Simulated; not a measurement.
A run of the program is set up as follows.

input.yaml

```yaml
crystal:
  lattice:
    - [-1.443, 1.443, 1.443]
    - [1.443, -1.443, 1.443]
    - [1.443, 1.443, -1.443]
  atoms:
    - { symbol: Fe, position: [0.0, 0.0, 0.0], spin: 3.0 }
kpoints:
  mp_grid: { grid: [13, 13, 13] }
  band_path:
    path:
      - [0.0, 0.0, 0.0]
      - [0.5, -0.5, 0.5]
      - [0.0, 0.0, 0.5]
      - [0.0, 0.0, 0.0]
      - [0.25, 0.25, 0.25]
      - [0.5, -0.5, 0.5]
    npoints: 10
scf:
  occupations: { method: fermi_dirac, width: 0.05 }
hamiltonian:
  xc: r2scan
  pseudopotentials: { kind: all_electron, lapw: { basis_error: 0.001 } }
magnetization:
  spin_polarized: true
output:
  forces: true
  stress: true
  eigenvalues: true
```

Potentials or basis: all-electron LAPW, scalar-relativistic.

Run with:

```console
$ dft run input.yaml --threads 2 --pin off --max-ram 6144MiB --backend cpu --events-out ev --progress --plain --runs-dir out
```

Problem. What does it give for the band gap along the path?

Solution. None (metal or under the smearing width).

Problem. Predict the site moments.

Solution. Fe +2.80 μB.

Problem. What does it give for the net moment?

Solution. 2.65 μB per cell.

Problem. Predict the pressure.

Solution. -4.0 GPa.

Levels at the corners of the path, in eV from the Fermi level:
Spin up:
```csv
point,band 5,band 6,band 7,band 8,band 9,band 10,band 11,band 12,band 13,band 14
Γ,-8.49,-3.06,-3.06,-3.06,-1.93,-1.93,24.72,24.72,24.72,29.97
H,-5.27,-5.27,-0.84,-0.84,-0.84,9.64,9.64,9.64,15.26,15.26
N,-5.32,-4.03,-1.88,-1.78,-0.59,0.47,6.64,18.21,19.63,23.05
Γ,-8.49,-3.06,-3.06,-3.06,-1.93,-1.93,24.72,24.72,24.72,29.97
P,-3.79,-3.79,-3.79,-1.75,-1.75,8.22,8.22,8.22,10.19,38.51
H,-5.27,-5.27,-0.84,-0.84,-0.84,9.64,9.64,9.64,15.26,15.26
```
Spin down:
```csv
point,band 3,band 4,band 5,band 6,band 7,band 8,band 9,band 10
Γ,-52.34,-52.34,-9.16,0.36,0.36,0.36,2.62,2.62
H,-52.63,-52.63,-2.58,-2.58,3.07,3.07,3.07,9.96
N,-52.47,-52.34,-3.49,-1.03,-0.17,2.42,2.90,3.37
Γ,-52.34,-52.34,-9.16,0.36,0.36,0.36,2.62,2.62
P,-52.54,-52.54,-1.60,-1.60,-1.60,2.95,2.95,9.45
H,-52.63,-52.63,-2.58,-2.58,3.07,3.07,3.07,9.96
```

The r2SCAN band structure behind this took 14 s of wall time on 2 threads of AMD EPYC 7R13 (Zen 3), with a peak memory of 0.44 GiB. The host was shared, and the program was a development build.
